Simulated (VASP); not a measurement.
# LiHF2 (R-3m) in VASP: reference runs

Aim: a first look at LiHF2 with PBE, on the cell as given and on a disturbed one.

Everything below comes from runs of VASP 6.6.1. Logs are shortened: lines on timing, memory, paths and dates and some standing lists are left out, and cuts for length are marked.

## 1. The structure

Symmetry: R-3m, No. 166, trigonal system. Conventional cell: a = 2.934 Å, b = 2.934 Å, c = 13.100 Å, α = 90.00°, β = 90.00°, γ = 120.00°. Around F (site symmetry 3m) lie 1 H at 1.14 Å. Li (site symmetry -3m) has 6 F at 1.99 Å as nearest neighbours. Around H (site symmetry -3m) lie 2 F at 1.14 Å.

The cell comes from a database or a generator and needn't be the stable form of this composition.

## 2. Single point, PBE

File INCAR:

```
SYSTEM = LiHF2
ALGO = Normal
EDIFF = 1E-7
ENCUT = 520
GGA = PE
ISIF = 2
ISMEAR = -1
LASPH = .TRUE.
LCHARG = .FALSE.
LREAL = .FALSE.
LWAVE = .FALSE.
NBANDS = 17
NELM = 60
PREC = Accurate
SIGMA = 0.05
```

File KPOINTS:

```
k-points
0
G
  11 11 11
  0 0 0
```

File POSCAR:

```
LiHF2
1.0
    1.4669835874      0.8469633691      4.3666887241
   -1.4669835874      0.8469633691      4.3666887241
    0.0000000000     -1.6939267382      4.3666887241
F Li H
2 1 1
Direct
    0.5866981200      0.5866981200      0.5866981200
    0.4133018800      0.4133018800      0.4133018800
    0.0000000000      0.0000000000      0.0000000000
    0.5000000000      0.5000000000      0.5000000000
```

Potentials or basis: VASP PAW PBE potentials, release 64 (F, Li_sv, H).

Run with:

```
$ cat potpaw_PBE.64/F/POTCAR potpaw_PBE.64/Li_sv/POTCAR potpaw_PBE.64/H/POTCAR > POTCAR
$ mpirun -np 1 vasp_std > vasp.out
```

OUTCAR:

```text
SYSTEM = LiHF2
   EDIFF = 1E-7
   ENCUT = 520
   GGA = PE
   ISIF = 2
   ISMEAR = -1
   LASPH = .TRUE.
   LREAL = .FALSE.
   NELM = 60
   PREC = Accurate

 ion  position               nearest neighbor table
   1  0.587  0.587  0.587-   4 1.14   3 1.99   3 1.99   3 1.99
   2  0.413  0.413  0.413-   4 1.14   3 1.99   3 1.99   3 1.99
   3  0.000  0.000  0.000-   1 1.99   1 1.99   2 1.99   2 1.99   1 1.99   2 1.99
   4  0.500  0.500  0.500-   1 1.14   2 1.14

  LATTYP: Found a trigonal (rhomboedric) cell.
 ALAT       =     4.6837333621
 COS(alpha) =     0.8038012759

  Lattice vectors:

 A1 = (   1.4669835874,   0.8469633691,   4.3666887241)
 A2 = (  -1.4669835874,   0.8469633691,   4.3666887241)
 A3 = (   0.0000000000,  -1.6939267382,   4.3666887241)

Analysis of symmetry for initial positions (statically):
=====================================================================
 Subroutine PRICEL returns:
 Original cell was already a primitive cell.

 Routine SETGRP: Setting up the symmetry group for a
 trigonal (rhombohedral) supercell.

 Subroutine GETGRP returns: Found 12 space group operations
 (whereof 12 operations were pure point group operations)
 out of a pool of 12 trial point group operations.

The static configuration has the point symmetry D_3d.

Analysis of symmetry for dynamics (positions and initial velocities):
=====================================================================
 Subroutine PRICEL returns:
 Original cell was already a primitive cell.

 Routine SETGRP: Setting up the symmetry group for a
 trigonal (rhombohedral) supercell.

 Subroutine GETGRP returns: Found 12 space group operations
 (whereof 12 operations were pure point group operations)
 out of a pool of 12 trial point group operations.

The dynamic configuration has the point symmetry D_3d.

 Subroutine INISYM returns: Found 12 space group operations
 (whereof 12 operations are pure point group operations),
 and found     1 'primitive' translations

----------------------------------------------------------------------------------------

                                     Primitive cell

  volume of cell :      32.5532

  direct lattice vectors                    reciprocal lattice vectors
     1.466983587  0.846963369  4.366688724     0.340835442  0.196781434  0.076335492
    -1.466983587  0.846963369  4.366688724    -0.340835442  0.196781434  0.076335492
[... 85 lines left out ...]
   LSORBIT =      F    spin-orbit coupling
   LASPH  =      T    aspherical Exc in radial PAW
   ENCUT  =  520.0 eV  38.22 Ry    6.18 a.u.   8.71  8.71  8.71*2*pi/ulx,y,z
   NELM   =     60;   NELMIN=  2; NELMDL= -5     # of ELM steps
   EDIFF  = 0.1E-06   stopping-criterion for ELM
   LREAL  =      F    real-space projection
   EDIFFG = 0.1E-05   stopping-criterion for IOM
   NSW    =      0    number of steps for IOM
   IBRION =     -1    ionic relax: 0-MD 1-quasi-New 2-CG
   NFREE  =      0    steps in history (QN), initial steepest desc. (CG)
   ISIF   =      2    stress and relaxation
   ISYM   =      2    0-nonsym 1-usesym 2-fastsym
   POTIM  = 0.5000    time-step for ionic-motion
   TEBEG  =    0.0;   TEEND  =   0.0 temperature during run
   PSTRESS=    0.0 pullay stress
   NELECT =      18.0000    total number of electrons
   NUPDOWN=      -1.0000    fix difference up-down
   EMIN   =  10.00;   EMAX   =-10.00  energy-range for DOS
   EFERMI =   0.00;   METHOD = LEGACY
   ISMEAR =    -1;   SIGMA  =   0.05  broadening in eV -4-tet -1-fermi 0-gaus
   EFERMI_NEDOS =   21; number of points for ismear=-14 and -15
   IALGO  =     38    algorithm
   IMIX   =      4    mixing-type and parameters
     AMIX     =   0.40;   BMIX     =  1.00
     AMIX_MAG =   1.60;   BMIX_MAG =  1.00
  volume/ion in A,a.u.               =       8.14        54.92
  Fermi-wavevector in a.u.,A,eV,Ry     =   1.343697  2.539218 24.565598  1.805520
  Thomas-Fermi vector in A             =   2.471750
   LORBIT       =      0    0 simple, 1 ext, 2 COOP (PROOUT), +10 PAW based schemes
   GGA     = PE    functional components
   LHFCALC =     F    Hartree Fock is set to
   AEXX    =    0.0000 exact exchange contribution
   IVDW    =     0    specifies the selected vdW correction
   LEPSILON=     F    determine dielectric tensor
   LRPA    =     F    only Hartree local field effects (RPA)
 non-spin polarized calculation
  energy-cutoff  :      520.00
  volume of cell :       32.55
 maximum number of plane-waves:       904
   NGX = 17   NGY = 17   NGZ = 17

 number of electron      17.9999999 magnetization

 Free energy of the ion-electron system (eV)
  ---------------------------------------------------
  ext. energy  EPLUGINS =         0.00000000
  ---------------------------------------------------
  free energy    TOTEN  =       -18.18703724 eV

  energy without entropy =      -18.18703724  energy(sigma->0) =      -18.18703724

 E-fermi :  -1.3527     XC(G=0):  -9.2372

 val. band max:       -2.6152519144   @ k =   0.4545   0.4545   0.3636
 cond. band min:       5.8205064749   @ k =   0.0000   0.0000   0.0000
 fundamental gap:      8.4357583892
 Fermi energy:        -1.3527386799

 k-point     1 :       0.0000    0.0000    0.0000
  band No.  band energies     occupation
      1     -43.1177      2.00000
      2     -23.7540      2.00000
      3     -22.2750      2.00000
      4      -8.3928      2.00000
      5      -3.0176      2.00000
      6      -3.0176      2.00000
[... 457 lines left out ...]
      4      -8.0570      2.00000
      5      -4.2972      2.00000
      6      -4.0441      2.00000
[... 9 lines left out ...]
     16      16.9673      0.00000
     17      22.2875      0.00000

 [... further k-points ...]
[... 5 lines left out ...]
  --------------------------------------------------------------------------------------
  -------------------------------------------------------------------------------------
  Total        0.7618599      0.7618599      1.1743643      0.0000000      0.0000000      0.0000000
  in kB       37.4966400     37.4966400     57.7989639      0.0000000      0.0000000      0.0000000
  external PRESSURE =      44.2640813 kB  Pullay stress =       0.0000000 kB

 VOLUME and BASIS-vectors are now :
 -----------------------------------------------------------------------------
  energy-cutoff  :      520.00
  volume of cell :       32.55
      direct lattice vectors                 reciprocal lattice vectors
     1.466983587  0.846963369  4.366688724     0.340835442  0.196781434  0.076335492
    -1.466983587  0.846963369  4.366688724    -0.340835442  0.196781434  0.076335492
     0.000000000 -1.693926738  4.366688724     0.000000000 -0.393562869  0.076335492

 POSITION                                       TOTAL-FORCE (eV/Angst)
 -----------------------------------------------------------------------------------
      0.00000      0.00000      7.68578        -0.000000      0.000000      0.117803
      0.00000      0.00000      5.41428        -0.000000     -0.000000     -0.117803
      0.00000      0.00000      0.00000        -0.000000      0.000000      0.000000
      0.00000      0.00000      6.55003         0.000000     -0.000000      0.000000
 -----------------------------------------------------------------------------------
    total drift:                                0.000000     -0.000000      0.000000

  FREE ENERGIE OF THE ION-ELECTRON SYSTEM (eV)
  ---------------------------------------------------
  free  energy   TOTEN  =       -18.1870372352 eV

  energy  without entropy=      -18.1870372352  energy(sigma->0) =      -18.18703724
```

OSZICAR:

```text
N       E                     dE             d eps       ncg     rms          rms(c)
DAV:   1     0.805091069767E+02    0.80509E+02   -0.96093E+03  4972   0.106E+03
DAV:   2    -0.156155076865E+02   -0.96125E+02   -0.93429E+02  6507   0.250E+02
DAV:   3    -0.192565359062E+02   -0.36410E+01   -0.36213E+01  6108   0.439E+01
DAV:   4    -0.193459005896E+02   -0.89365E-01   -0.89301E-01  5895   0.727E+00
DAV:   5    -0.193481529228E+02   -0.22523E-02   -0.22522E-02  5812   0.950E-01    0.653E+00
DAV:   6    -0.182105666240E+02    0.11376E+01   -0.22957E+00  5100   0.136E+01    0.206E+00
DAV:   7    -0.181840488651E+02    0.26518E-01   -0.10163E-01  6337   0.277E+00    0.131E+00
DAV:   8    -0.181854573339E+02   -0.14085E-02   -0.42864E-02  5826   0.213E+00    0.163E-01
DAV:   9    -0.181866043436E+02   -0.11470E-02   -0.47120E-03  5642   0.567E-01    0.826E-02
DAV:  10    -0.181869713987E+02   -0.36706E-03   -0.29403E-04  5229   0.179E-01    0.241E-02
DAV:  11    -0.181870287981E+02   -0.57399E-04   -0.79230E-05  5364   0.732E-02    0.157E-02
DAV:  12    -0.181870372269E+02   -0.84288E-05   -0.15926E-05  5273   0.322E-02    0.492E-03
DAV:  13    -0.181870371170E+02    0.10986E-06   -0.84208E-07  6743   0.896E-03    0.119E-03
DAV:  14    -0.181870372341E+02   -0.11703E-06   -0.11196E-07  4784   0.310E-03    0.231E-04
DAV:  15    -0.181870372352E+02   -0.11048E-08   -0.52775E-09  2746   0.706E-04
   1 F= -.18187037E+02 E0= -.18187037E+02  d E =-.153661E-11
```

stdout:

```text
POSCAR found type information on POSCAR F LiH
 POSCAR found :  3 types and       4 ions
 scaLAPACK will be used
 LDA part: xc-table for (Slater+PW92), standard interpolation
 POSCAR, INCAR and KPOINTS ok, starting setup
 FFT: planning ... GRIDC
 FFT: planning ... GRID_SOFT
 FFT: planning ... GRID
 WAVECAR not read
 entering main loop
```

Wall time 2 min (1 thread of Intel Xeon Platinum 8488C (Sapphire Rapids), shared host); peak memory 0.23 GiB.

What came out:

```
Free energy            : -18.1870 eV
Largest force          : 0.118 eV/Å
Band gap on the k mesh : 8.44 eV, indirect (least direct gap 8.64 eV)
```

Forces in eV/Å, atoms in the order of the input:
```
F    0.000  0.000  0.118
F    0.000  0.000 -0.118
Li   0.000  0.000  0.000
H    0.000  0.000  0.000
```

Caveat: the cutoff is under 1.25 times the usual one of these potentials, so pressure, stress and relaxed cells hold a basis-set (Pulay) error; an odd mesh through Γ misses points on the zone boundary, where band edges often lie.

## 3. Single point, PBE (atoms moved at random, drawn with an rms of 0.05 Å)

File INCAR:

```
PREC = Accurate ; ENCUT = 520
EDIFF = 1E-7 ; ISMEAR = -1
SIGMA = 0.05 ; LREAL = False
LASPH = True ; NELM = 80
ALGO = Normal ; ISIF = 2
LWAVE = False ; LCHARG = True
GGA = PE ; LELF = True
LVHAR = True ; NBANDS = 17
```

File KPOINTS:

```
regular mesh
0
Gamma
  11 11 11
```

File POSCAR:

```
LiHF2
1.0
    1.4669835874      0.8469633691      4.3666887241
   -1.4669835874      0.8469633691      4.3666887241
    0.0000000000     -1.6939267382      4.3666887241
F Li H
2 1 1
Direct
    0.5559370000      0.6118350000      0.5940860000
    0.4125790000      0.4160110000      0.4077900000
   -0.0040810000     -0.0026480000      0.0020610000
    0.5073670000      0.4855050000      0.5074300000
```

Potentials or basis: VASP PAW PBE potentials, release 64 (F, Li_sv, H).

Run with:

```
$ cat potpaw_PBE.64/F/POTCAR potpaw_PBE.64/Li_sv/POTCAR potpaw_PBE.64/H/POTCAR > POTCAR
$ mpirun -np 1 vasp_std > vasp.out
```

OUTCAR:

```text
PREC = Accurate
   ENCUT = 520
   EDIFF = 1E-7
   ISMEAR = -1
   LREAL = False
   LASPH = True
   NELM = 80
   ISIF = 2
   GGA = PE

 ion  position               nearest neighbor table
   1  0.556  0.612  0.594-   4 1.15   3 1.91   3 1.99   3 2.03
   2  0.413  0.416  0.408-   4 1.15   3 1.98   3 1.99   3 2.01
   3  0.996  0.997  0.002-   1 1.91   2 1.98   1 1.99   2 1.99   2 2.01   1 2.03
   4  0.507  0.486  0.507-   1 1.15   2 1.15

  LATTYP: Found a trigonal (rhomboedric) cell.
 ALAT       =     4.6837333621
 COS(alpha) =     0.8038012759

  Lattice vectors:

 A1 = (   1.4669835874,   0.8469633691,   4.3666887241)
 A2 = (  -1.4669835874,   0.8469633691,   4.3666887241)
 A3 = (   0.0000000000,  -1.6939267382,   4.3666887241)

Analysis of symmetry for initial positions (statically):
=====================================================================
 Subroutine PRICEL returns:
 Original cell was already a primitive cell.

 Routine SETGRP: Setting up the symmetry group for a
[... 166 lines left out ...]
  ext. energy  EPLUGINS =         0.00000000
  ---------------------------------------------------
  free energy    TOTEN  =       -18.16385697 eV

  energy without entropy =      -18.16385697  energy(sigma->0) =      -18.16385697

 E-fermi :  -1.4052     XC(G=0):  -9.2429

 val. band max:       -2.5685645691   @ k =   0.4545   0.4545   0.4545
 cond. band min:       5.7357912036   @ k =   0.0000   0.0000   0.0000
 fundamental gap:      8.3043557727
 Fermi energy:        -1.4052190655

 k-point     1 :       0.0000    0.0000    0.0000
  band No.  band energies     occupation
      1     -43.0789      2.00000
      2     -23.6872      2.00000
      3     -22.2620      2.00000
      4      -8.3174      2.00000
      5      -3.0801      2.00000
      6      -2.9829      2.00000
[... 457 lines left out ...]
      4      -8.1512      2.00000
      5      -3.5826      2.00000
      6      -3.2870      2.00000
[... 9 lines left out ...]
     16      18.2667      0.00000
     17      21.7435      0.00000

 [... further k-points ...]
[... 5 lines left out ...]
  --------------------------------------------------------------------------------------
  -------------------------------------------------------------------------------------
  Total        0.8221481      0.8306606      0.5214315      0.0316843     -0.0697572     -0.1681304
  in kB       40.4638545     40.8828200     25.6634192      1.5594149     -3.4332582     -8.2749153
  external PRESSURE =      35.6700312 kB  Pullay stress =       0.0000000 kB

 VOLUME and BASIS-vectors are now :
 -----------------------------------------------------------------------------
  energy-cutoff  :      520.00
  volume of cell :       32.55
      direct lattice vectors                 reciprocal lattice vectors
     1.466983587  0.846963369  4.366688724     0.340835442  0.196781434  0.076335492
    -1.466983587  0.846963369  4.366688724    -0.340835442  0.196781434  0.076335492
     0.000000000 -1.693926738  4.366688724     0.000000000 -0.393562869  0.076335492

 POSITION                                       TOTAL-FORCE (eV/Angst)
 -----------------------------------------------------------------------------------
     -0.08200     -0.01728      7.69349         0.327549      0.008638     -0.320342
     -0.00503      0.01102      5.39889         0.146614     -0.072880      0.329399
     -0.00210      1.68474      8.71299        -0.114933     -0.007473      0.109368
      0.03207     -0.01862      6.55135        -0.359230      0.071715     -0.118424
 -----------------------------------------------------------------------------------
    total drift:                               -0.000104     -0.000004     -0.001014

  FREE ENERGIE OF THE ION-ELECTRON SYSTEM (eV)
  ---------------------------------------------------
  free  energy   TOTEN  =       -18.1638569687 eV

  energy  without entropy=      -18.1638569687  energy(sigma->0) =      -18.16385697
```

stdout:

```text
POSCAR found type information on POSCAR F LiH
 POSCAR found :  3 types and       4 ions
 scaLAPACK will be used
 LDA part: xc-table for (Slater+PW92), standard interpolation
 POSCAR, INCAR and KPOINTS ok, starting setup
 FFT: planning ... GRIDC
 FFT: planning ... GRID_SOFT
 FFT: planning ... GRID
 WAVECAR not read
 entering main loop
```

It took 7.1 min on 1 thread of Intel Xeon Platinum 8488C (Sapphire Rapids), shared host; peak memory 0.44 GiB.

Results:

```
Free energy            : -18.1639 eV
Largest force          : 0.458 eV/Å
Band gap on the k mesh : 8.30 eV, indirect (least direct gap 8.48 eV)
```

Forces on the atoms (eV/Å):
```
F    0.328  0.009 -0.320
F    0.147 -0.073  0.329
Li  -0.115 -0.007  0.109
H   -0.359  0.072 -0.118
```

Levels at points of the mesh, in eV from the valence-band top:
| k point | band 5 | band 6 | band 7 | band 8 | band 9 | band 10 | band 11 | band 12 | band 13 | band 14 |
| --- | --- | --- | --- | --- | --- | --- | --- | --- | --- | --- |
| (0.00, 0.00, 0.00) | -0.51 | -0.41 | -0.37 | -0.23 | -0.18 | 8.30 | 13.16 | 17.11 | 18.40 | 20.29 |

Caveat: the cutoff is under 1.25 times the usual one of these potentials, so pressure, stress and relaxed cells hold a basis-set (Pulay) error; an odd mesh through Γ misses points on the zone boundary, where band edges often lie.
